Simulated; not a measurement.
Geometry optimisation: input, command and trajectory.

```yaml
crystal:
  lattice:
    - [5.5256041395, 0.0, 0.0]
    - [-2.7628020697, 4.785313556, 0.0]
    - [0.0, 0.0, 6.6368468798]
  atoms:
    - { symbol: Sr, position: [0.3333333333, 0.6666666667, 0.25] }
    - { symbol: Sr, position: [0.6666666667, 0.3333333333, 0.75] }
    - { symbol: Bi, position: [0.3333333333, 0.6666666667, 0.75] }
    - { symbol: Bi, position: [0.6666666667, 0.3333333333, 0.25] }
    - { symbol: Au, position: [0.0, 0.0, 0.0] }
    - { symbol: Au, position: [0.0, 0.0, 0.5] }
basis:
  ecutwfc: 420
kpoints:
  mp_grid: { grid: [9, 9, 6] }
hamiltonian:
  xc: pbe
  dispersion: d3bj
scf:
  occupations: { method: gaussian, width: 0.1 }
output:
  forces: true
  stress: true
  eigenvalues: true
relax:
  adjacent_minimum: "off"
  f_tol: 0.005
  max_steps: 50
  cell: { stress_tol: 0.05 }
```

```bash
dft run input.yaml --threads 1 --pin off --max-ram 2560MiB --backend cpu --events-out ev --progress --plain --runs-dir out
```

These are results of an electronic-structure code, DFT PBE+D3(BJ), scalar-relativistic, plane waves, PAW, not measurements.

Of 4 frames 4 are shown, positions in Å and forces in eV/Å; the SCF threshold varies from step to step. Steps run on the plane waves of an earlier cell, with a Pulay correction in the pressure. The basis is chosen afresh for the last frame, the zero of the energies, and at times for earlier ones too; energy and pressure step there, also at an unchanged geometry.

```xyz
6
Lattice="5.5256 0.0000 0.0000 -2.7628 4.7853 0.0000 0.0000 0.0000 6.6368" Properties=species:S:1:pos:R:3:forces:R:3 pbc="T T T" step=1 free_energy_over_end_meV_per_atom=12.46 pressure_GPa=-2.31
Sr    0.0000    3.1902    1.6592    0.0000    0.0000    0.0000
Sr    2.7628    1.5951    4.9776    0.0000    0.0000    0.0000
Bi    0.0000    3.1902    4.9776    0.0000    0.0000    0.0000
Bi    2.7628    1.5951    1.6592    0.0000    0.0000    0.0000
Au    0.0000    0.0000    0.0000    0.0000    0.0000    0.0000
Au    0.0000    0.0000    3.3184    0.0000    0.0000    0.0000
6
Lattice="5.4134 0.0000 0.0000 -2.7067 4.6881 0.0000 0.0000 0.0000 6.4842" Properties=species:S:1:pos:R:3:forces:R:3 pbc="T T T" step=2 free_energy_over_end_meV_per_atom=-0.11 pressure_GPa=0.31
Sr    0.0000    3.1254    1.6211    0.0000    0.0000    0.0000
Sr    2.7067    1.5627    4.8632    0.0000    0.0000    0.0000
Bi    0.0000    3.1254    4.8632    0.0000    0.0000    0.0000
Bi    2.7067    1.5627    1.6211    0.0000    0.0000    0.0000
Au    0.0000    0.0000    0.0000    0.0000    0.0000    0.0000
Au    0.0000    0.0000    3.2421    0.0000    0.0000    0.0000
6
Lattice="5.4240 0.0000 0.0000 -2.7120 4.6973 0.0000 0.0000 0.0000 6.5070" Properties=species:S:1:pos:R:3:forces:R:3 pbc="T T T" step=3 free_energy_over_end_meV_per_atom=-0.26 pressure_GPa=-0.04
Sr    0.0000    3.1316    1.6268    0.0000    0.0000    0.0000
Sr    2.7120    1.5658    4.8803    0.0000    0.0000    0.0000
Bi    0.0000    3.1316    4.8803    0.0000    0.0000    0.0000
Bi    2.7120    1.5658    1.6268    0.0000    0.0000    0.0000
Au    0.0000    0.0000    0.0000    0.0000    0.0000    0.0000
Au    0.0000    0.0000    3.2535    0.0000    0.0000    0.0000
6
Lattice="5.4240 0.0000 0.0000 -2.7120 4.6973 0.0000 0.0000 0.0000 6.5070" Properties=species:S:1:pos:R:3:forces:R:3 pbc="T T T" step=4 free_energy_over_end_meV_per_atom=0.00 pressure_GPa=-0.03
Sr    0.0000    3.1316    1.6268    0.0000    0.0000    0.0000
Sr    2.7120    1.5658    4.8803    0.0000    0.0000    0.0000
Bi    0.0000    3.1316    4.8803    0.0000    0.0000    0.0000
Bi    2.7120    1.5658    1.6268    0.0000    0.0000    0.0000
Au    0.0000    0.0000    0.0000    0.0000    0.0000    0.0000
Au    0.0000    0.0000    3.2535    0.0000    0.0000    0.0000
```

Time: 110 s on 1 thread of Arm Neoverse V1, on a shared host, peak memory 0.63 GiB.

Spin–orbit coupling is left out, which can shift energies with elements as heavy as these.